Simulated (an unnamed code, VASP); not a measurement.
**PbO2: VASP beside the unnamed code**

One calculation is typed for both programs; each brings its own data sets. How far apart do they land? The cell is taken from a series of runs on this material, whose earlier steps may have relaxed, scaled, displaced or heated it; both programs get it as it stands.

Method: plane waves, with VASP 6.6.1 beside it; PBEsol, in the unnamed code.

## Step 1: The structure

Symmetry: Fm-3m, No. 225, cubic system. The conventional cell has a = 5.404 Å, b = 5.404 Å, c = 5.404 Å, α = 90.00°, β = 90.00°, γ = 90.00°. Nearest to Pb lie 8 O at 2.34 Å. Nearest to O lie 4 Pb at 2.34 Å. Farther neighbours and most contacts between anions are not listed.

Structure file:

```cif
data_structure
_symmetry_space_group_name_H-M 'P 1'
_symmetry_Int_Tables_number 1
_cell_length_a 3.8212
_cell_length_b 3.8212
_cell_length_c 3.8212
_cell_angle_alpha 60.000
_cell_angle_beta 60.000
_cell_angle_gamma 60.000
_cell_volume 39.45
loop_
_atom_site_label
_atom_site_type_symbol
_atom_site_fract_x
_atom_site_fract_y
_atom_site_fract_z
_atom_site_occupancy
Pb1 Pb 0.00000 0.00000 0.00000 1
O2 O 0.25000 0.25000 0.25000 1
O3 O 0.75000 0.75000 0.75000 1
```

## Step 2: unnamed code: single point, PBEsol

The unnamed code runs on its default PAW (the set named soft_2) files.

A single point takes one fixed geometry, so differences don't come from the geometry; what else differs is listed under the comparison.

input.yaml

```yaml
crystal:
  lattice:
    - [0.0, 2.701992, 2.701992]
    - [2.701992, 0.0, 2.701992]
    - [2.701992, 2.701992, 0.0]
  atoms:
    - { symbol: Pb, position: [0.0, 0.0, 0.0] }
    - { symbol: O, position: [0.25, 0.25, 0.25] }
    - { symbol: O, position: [0.75, 0.75, 0.75] }
kpoints:
  mp_grid: { grid: [6, 6, 6] }
hamiltonian:
  xc: pbesol
scf:
  occupations: { method: gaussian, width: 0.1 }
output:
  forces: true
  stress: true
  eigenvalues: true
```

Command:

```bash
$ dft run input.yaml --threads 4 --pin off --max-ram 16384MiB --backend cpu --events-out ev --progress --plain --runs-dir out
```

Numbers of over 12 decimals in the logs are rounded to 6 here.

Log:

```text
Engine: dft, aarch64-unknown-linux-gnu
Pseudopotentials: kind: paw
Pseudopotential: Pb, paw, valence charge 14, recommended cutoff 420 eV (normal), Pb.paw
Pseudopotential: O, paw, valence charge 6, recommended cutoff 420 eV (normal), O.paw
Functional definition: PBEsol
  exchange = pbesol_x
  correlation = pbesol_c
Crystal: 3 atoms, lattice volume = 39.453 Å³
Basis set: ecut = 420 eV, 749 PW (Γ), exchange–correlation on 54×54×54 points (8 copies of the dense FFT grid, shifted against one another)
Bands: 17, of which v1, the nominal top of the filled ones, is band 13 counted from 1 (12 counted from 0)
Symmetry: 48 space group operations
Space group: Fm-3m (ITA 225), of the structure as read, at distance tolerance 3.4e-5 Å
k-points: 16 of 216
Non-local potential: Pb, projectors of the file, l = 0: 2, l = 1: 2, l = 2: 2, l = 3: 2
Non-local potential: O, projectors of the file, l = 0: 2, l = 1: 2, l = 2: 1
PAW form: soft (Blöchl's): semilocal exchange-correlation on the pseudo side does not see the compensation charge
PAW frozen core: Pb, regenerated for the run's functional, and the local potential with it (the file was generated under x = pbe(κ = 0.804, μ = 0.219515), c = pbe(β = 0.066725))
PAW frozen core: O, regenerated for the run's functional, and the local potential with it (the file was generated under x = pbe(κ = 0.804, μ = 0.219515), c = pbe(β = 0.066725))
PAW one-centre angular grid: Pb, 590 points (default); XC on 64 Gauss nodes
PAW one-centre angular grid: O, 110 points (default); XC on 64 Gauss nodes
Initial density: superposition of atomic densities (neutral atoms: chi_scale 0, normalization atom), corrected by the library's trained network
Initial wavefunctions: pseudopotential atomic-orbital guess
Functional: x = pbesol(κ = 0.804, μ = 0.123457), c = pbesol(β = 0.046)
SCF iter   1: F=—  HF=-12873.881463 eV  |F-HF|=—  |Δ(HF+E_count)|=         —  Δρ=1.54e-2  dr2=7.30e-2  ethr=1.77e-3  ⟨swp⟩=5.9  Hψ=1422  notcnv=0
preconditioner: auto → none  [insulator: Δε(μ)=0.230 eV  Ē_g=16.517 eV  σ=0.100 eV  W_gap=0.88  n_scr=14 (ndim 8)  ℏωp=30.1 eV  f_vac=0.058  D(μ)=0.32/eV (n_scr^D=0)  ε∞_Penn≈4.3]
SCF iter   2: F=—  HF=-12873.865257 eV  |F-HF|=—  |Δ(HF+E_count)|=   1.62e-2  Δρ=7.78e-3  dr2=2.03e-2  ethr=2.81e-4  ⟨swp⟩=2.1  Hψ=663  notcnv=0
SCF iter   3: F=—  HF=-12873.859213 eV  |F-HF|=—  |Δ(HF+E_count)|=   6.04e-3  Δρ=1.27e-3  dr2=3.98e-4  ethr=7.82e-5  ⟨swp⟩=2.0  Hψ=414  notcnv=0
SCF iter   4: F=—  HF=-12873.859219 eV  |F-HF|=—  |Δ(HF+E_count)|=   6.44e-6  Δρ=5.54e-4  dr2=4.15e-5  ethr=1.53e-6  ⟨swp⟩=2.0  Hψ=478  notcnv=0
SCF iter   5: F=—  HF=-12873.859251 eV  |F-HF|=—  |Δ(HF+E_count)|=   3.20e-5  Δρ=6.24e-5  dr2=2.35e-6  ethr=1.60e-7  ⟨swp⟩=3.0  Hψ=466  notcnv=0
SCF iter   6: F=—  HF=-12873.859250 eV  |F-HF|=—  |Δ(HF+E_count)|=   9.96e-7  Δρ=1.74e-5  dr2=1.74e-7  ethr=9.03e-9  ⟨swp⟩=2.4  Hψ=471  notcnv=0
SCF iter   7: F=-12873.859250 eV  HF=-12873.859250 eV  |F-HF|=8.00e-11  |Δ(HF+E_count)|=   8.45e-8  Δρ=9.33e-7  dr2=3.52e-10  ethr=3.85e-10  ⟨swp⟩=6.2  Hψ=1308  notcnv=0
SCF 1 converged in 7 iterations: F = -12873.859250 eV  dr2 = 3.52e-10
  greatest PAW one-centre occupation: 0.986 electrons in one spin orbital (limit 2), on the Pb atom at site 0 (counted from 0), in its partial waves of l = 2
SCF converged after 7 iterations
Free energy (F): -12873.859250 eV
Harris-Foulkes:  -12873.859250 eV  (|F-HF|=8.00e-11)
Internal energy: -12873.857982 eV  (E = F + TS)
E sigma→0 (E₀):  -12873.858616 eV
Entropy (-TS):   -0.001268 eV (-0.423 meV/atom)
Fermi energy:    9.583389 eV
--- Per-component energies (eV) ---
  E_band       = -8.877979
  E_kinetic    = 636.816210
  E_local      = -1505.211416  (includes V_loc(G=0)·N_el)
  E_nonlocal   = 453.687408
  E_hartree    = 571.145762
  E_xc         = -359.505560
  E_vxc        = -313.737606  (∫ρ·V_xc dr)
  E_paw        = -10570.323717  (= ΣΔE_a)
  E_vpaw       = -422.728527  (= ΣTr[D̂ρ^β])
  E_aug_tail   = 0.004823  (compensation charges beyond the density's cutoff)
  E_ewald      = -2100.604185
  E_core_change = 0.132692  (= ΣΔE_core)
  E_smearing   = -0.001268  (= −TS)
  E_closure    = -0.000000  (closes the sum)
  Σ components = -12873.859250   (vs F -12873.859250, Δ=0.00e0)
--- Forces (eV/Å), atoms counted from 1 ---
  atom   1  Pb    -0.00000000    -0.00000000     0.00000000
  atom   2  O      0.00000000    -0.00000000    -0.00000000
  atom   3  O      0.00000000    -0.00000000     0.00000000
  max |Σ_I F_I| component: 4.63e-17 eV/Å
--- Stress (GPa, compression-positive) ---
       -6.042878       0.000000      -0.000000
        0.000000      -6.042878       0.000000
        0.000000       0.000000      -6.042878
  P = ⅓ Tr σ = -6.0429 GPa (-60.429 kbar)
--- Band table (eV; the first three rows and the last of 16) ---
  k-point 0: bands = [... 9 lower, 7.5132, 7.5132, 8.2795, 8.2795, 8.2795, 16.3400, 16.3400, 16.3400]
  k-point 1: bands = [... 9 lower, 7.2864, 7.2864, 8.2354, 8.2354, 9.9264, 15.9348, 16.8968, 16.8968]
  k-point 2: bands = [... 9 lower, 6.8829, 6.8829, 8.1289, 8.1289, 11.4795, 16.1282, 18.1418, 18.1418]
  k-point 15: bands = [... 9 lower, 5.9087, 8.0004, 9.1320, 9.4862, 11.5526, 16.8273, 18.5272, 18.9691]
```

Elapsed: 0.49 s, on 4 threads of Arm Neoverse V1, shared host; peak memory 0.29 GiB.

The run ends at a pressure of -6.04 GPa.

## Step 3: VASP: single point, PBEsol

The same cell, functional, mesh and smearing now go to VASP, with its own data sets.

Lines of VASP's logs that name or quote its potential files are left out.

INCAR

```
SYSTEM = PbO2
ALGO = Normal ; EDIFF = 1E-7
ENCUT = 520 ; GGA = PS
ISIF = 2 ; ISMEAR = 0
LASPH = .True. ; LCHARG = .False.
LREAL = .False. ; LWAVE = .False.
NBANDS = 20 ; NELM = 80
PREC = Accurate ; SIGMA = 0.1
```

POSCAR

```
PbO2
1.0
    0.0000000000      2.7019920000      2.7019920000
    2.7019920000      0.0000000000      2.7019920000
    2.7019920000      2.7019920000      0.0000000000
Pb O
1 2
Direct
    0.0000000000      0.0000000000      0.0000000000
    0.2500000000      0.2500000000      0.2500000000
    0.7500000000      0.7500000000      0.7500000000
```

KPOINTS

```
k-points
0
Gamma
  6 6 6
  0 0 0
```

The projector-augmented-wave data sets are Pb_d and O (PBE family, release 64).

Command:

```bash
$ mpirun -np 1 vasp_std > vasp.out
```

Log:

```text
[banner, memory and clock lines left out]
POSCAR found type information on POSCAR PbO
 POSCAR found :  2 types and       3 ions
|                                                                             |
|                                                                             |
|     You enforced a specific xc type in the INCAR file but a different       |
|     [... a line on the potential file left out ...]
|     I HOPE YOU KNOW WHAT YOU ARE DOING!                                     |
|                                                                             |

 LDA part: xc-table for (Slater+PW92), standard interpolation
 POSCAR, INCAR and KPOINTS ok, starting setup
 FFT: planning ... GRIDC
 FFT: planning ... GRID_SOFT
 FFT: planning ... GRID
 WAVECAR not read
 entering main loop
N       E                     dE             d eps       ncg     rms          rms(c)
DAV:   1     0.262010513346E+03    0.26201E+03   -0.13724E+04   648   0.160E+03
DAV:   2     0.438751040444E+01   -0.25762E+03   -0.24549E+03   688   0.423E+02
DAV:   3    -0.185049043032E+02   -0.22892E+02   -0.22469E+02   764   0.131E+02
DAV:   4    -0.191140262597E+02   -0.60912E+00   -0.60839E+00   736   0.214E+01
DAV:   5    -0.191323750891E+02   -0.18349E-01   -0.18347E-01   820   0.397E+00    0.864E+00
DAV:   6    -0.168114944519E+02    0.23209E+01   -0.93782E+00   964   0.387E+01    0.290E+00
DAV:   7    -0.167855014415E+02    0.25993E-01   -0.48127E-01   700   0.703E+00    0.166E+00
DAV:   8    -0.167747152189E+02    0.10786E-01   -0.15738E-01   696   0.360E+00    0.766E-01
DAV:   9    -0.167659734421E+02    0.87418E-02   -0.24442E-02   876   0.166E+00    0.146E-01
DAV:  10    -0.167663981910E+02   -0.42475E-03   -0.33297E-03   700   0.417E-01    0.503E-02
DAV:  11    -0.167664485893E+02   -0.50398E-04   -0.87700E-05   736   0.745E-02    0.270E-02
DAV:  12    -0.167664495603E+02   -0.97103E-06   -0.35570E-05   728   0.429E-02    0.566E-03
DAV:  13    -0.167664496321E+02   -0.71823E-07   -0.17078E-06   700   0.904E-03    0.969E-04
DAV:  14    -0.167664496466E+02   -0.14441E-07   -0.25691E-07   620   0.616E-03
   1 F= -.16766450E+02 E0= -.16765804E+02  d E =-.129052E-02
```

OUTCAR, selected parts (step 3):

```text
 ion  position               nearest neighbor table
   1  0.000  0.000  0.000-   3 2.34   3 2.34   3 2.34   2 2.34   2 2.34   2 2.34   3 2.34   2 2.34

   2  0.250  0.250  0.250-   1 2.34   1 2.34   1 2.34   1 2.34
   3  0.750  0.750  0.750-   1 2.34   1 2.34   1 2.34   1 2.34

----------------------------------------------------------------------------------------

  volume of cell :      39.4532

  direct lattice vectors                    reciprocal lattice vectors
     0.000000000  2.701992000  2.701992000    -0.185048660  0.185048660  0.185048660
     2.701992000  0.000000000  2.701992000     0.185048660 -0.185048660  0.185048660
     2.701992000  2.701992000  0.000000000     0.185048660  0.185048660 -0.185048660

 Following reciprocal coordinates:
            Coordinates               Weight
  0.000000  0.000000  0.000000      1.000000
  0.166667  0.000000  0.000000      8.000000
  0.333333  0.000000  0.000000      8.000000
  0.500000  0.000000  0.000000      4.000000
  0.166667  0.166667  0.000000      6.000000
  0.333333  0.166667  0.000000     24.000000
  0.500000  0.166667  0.000000     24.000000
 -0.333333  0.166667  0.000000     24.000000
 -0.166667  0.166667  0.000000     12.000000
  0.333333  0.333333  0.000000      6.000000
  0.500000  0.333333  0.000000     24.000000
 -0.333333  0.333333  0.000000     12.000000
  0.500000  0.500000  0.000000      3.000000
  0.500000  0.333333  0.166667     24.000000
 -0.333333  0.333333  0.166667     24.000000
 -0.333333  0.500000  0.166667     12.000000
   k-points           NKPTS =     16   k-points in BZ     NKDIM =     16   number of bands    NBANDS=     20
   number of dos      NEDOS =    301   number of ions     NIONS =      3
   total plane-waves  NPLWV =  21952
   dimension x,y,z NGX =    28 NGY =   28 NGZ =   28
   dimension x,y,z NGXF=    56 NGYF=   56 NGZF=   56
   ions per type =               1   2
   NGX,Y,Z   is equivalent  to a cutoff of  12.18, 12.18, 12.18 a.u.
[...]
16      14.1981      0.00000
     17      14.4569      0.00000
     18      18.1466      0.00000
     19      21.0168      0.00000
     20      22.5374      0.00000

 k-point     7 :       0.5000    0.1667    0.0000
  band No.  band energies     occupation
      1     -12.2062      2.00000
      2     -11.5630      2.00000
      3     -10.0215      2.00000
      4      -9.9649      2.00000
      5      -9.8487      2.00000
      6      -9.6486      2.00000
      7      -8.7304      2.00000
      8      -1.6393      2.00000
      9       1.7901      2.00000
     10       2.0879      2.00000
     11       3.3399      2.00000
     12       4.5503      2.00000
     13       4.5573      2.00000
     14       7.8327      0.00000
     15      12.5706      0.00000
     16      14.5238      0.00000
     17      15.2202      0.00000
     18      17.3581      0.00000
     19      20.7915      0.00000
     20      22.7068      0.00000

 k-point     8 :      -0.3333    0.1667    0.0000
  band No.  band energies     occupation
      1     -12.2044      2.00000
      2     -11.6067      2.00000
      3     -10.0277      2.00000
      4      -9.9517      2.00000
      5      -9.8921      2.00000
      6      -9.6490      2.00000
      7      -8.7593      2.00000
      8      -1.4269      2.00000
      9       2.0212      2.00000
     10       2.5848      2.00000
     11       2.7703      2.00000
     12       4.2296      2.00000
     13       4.8413      2.00000
     14       7.7175      0.00000
     15      12.5634      0.00000
     16      14.4814      0.00000
     17      14.6756      0.00000
     18      17.8472      0.00000
     19      20.2793      0.00000
     20      22.8455      0.00000

 k-point     9 :      -0.1667    0.1667    0.0000
  band No.  band energies     occupation
      1     -12.4599      2.00000
      2     -11.4184      2.00000
      3     -10.0727      2.00000
      4     -10.0065      2.00000
      5      -9.9186      2.00000
      6      -9.8563      2.00000
      7      -8.8560      2.00000
      8      -0.2028      2.00000
      9       2.6360      2.00000
     10       2.6823      2.00000
     11       3.3949      2.00000
     12       3.8636      2.00000
     13       4.8495      2.00000
     14       6.8218      0.00000
     15      11.8208      0.00000
     16      13.4558      0.00000
     17      13.9319      0.00000
     18      19.2370      0.00000
     19      20.2868      0.00000
     20      21.7197      0.00000

------------------------ aborting loop because EDIFF is reached ----------------------------------------

  FORCE on cell =-STRESS in cart. coord.  units (eV):
  Direction    XX          YY          ZZ          XY          YZ          ZX
  --------------------------------------------------------------------------------------
  augment   142.38193   142.38193   142.38193    -0.00006    -0.00006    -0.00006
  -------------------------------------------------------------------------------------
  Total       -1.4398697     -1.4398697     -1.4398697     -0.0000000     -0.0000000      0.0000000
  in kB      -58.4724906    -58.4724906    -58.4724906     -0.0000000     -0.0000000      0.0000000
  external PRESSURE =     -58.4724906 kB  Pullay stress =       0.0000000 kB

 VOLUME and BASIS-vectors are now :
 -----------------------------------------------------------------------------
  energy-cutoff  :      520.00
  volume of cell :       39.45
      direct lattice vectors                 reciprocal lattice vectors
     0.000000000  2.701992000  2.701992000    -0.185048660  0.185048660  0.185048660
     2.701992000  0.000000000  2.701992000     0.185048660 -0.185048660  0.185048660
     2.701992000  2.701992000  0.000000000     0.185048660  0.185048660 -0.185048660

 POSITION                                       TOTAL-FORCE (eV/Angst)
 -----------------------------------------------------------------------------------
      0.00000      0.00000      0.00000         0.000000     -0.000000     -0.000000
      1.35100      1.35100      1.35100         0.000000     -0.000000      0.000000
      4.05299      4.05299      4.05299        -0.000000      0.000000      0.000000
 -----------------------------------------------------------------------------------
    total drift:                                0.000000     -0.000000      0.000000

  FREE ENERGIE OF THE ION-ELECTRON SYSTEM (eV)
  ---------------------------------------------------
  free  energy   TOTEN  =       -16.7664496466 eV

  energy  without entropy=      -16.7651591220  energy(sigma->0) =      -16.76580438

[... 7 further parts left out ...]
```

The run ends at a pressure of -5.85 GPa.

## Step 4: Differences

Known differences besides the potentials themselves: the cutoff is 420 eV in the unnamed code and 520 eV in VASP; the unnamed code makes its cores anew for this functional, VASP keeps those of its PBE data sets. Total energies have different zeros and are not compared.

Both answers:

```csv
quantity,unnamed code,VASP,difference
pressure (GPa),-6.04,-5.85,-0.20
```

## Step 5: Summary of results

* difference in pressure (single point, PBEsol): -0.20 GPa

The difference in pressure is -0.20 GPa (single point, PBEsol), within the 1 GPa picked in this series as the mark of a large difference. Such differences can come from data sets, numerical settings and the points named under the comparisons, not from the functional's error against experiment.

[Lines on the potential files, build, host, timing and source positions are cut from VASP's logs without a mark.]

[Logs are printed without paths, hosts, clocks, repeated set-up lines and the standing remarks that a program may print on its own settings, such as how far it seeks lower states.]

[Hosts, paths, dates, database ids (printed as entryN), source tags and the programs' standing remarks are cut or masked in the printed files.]

[VASP runs that did not converge can be left out without a line of their own.]
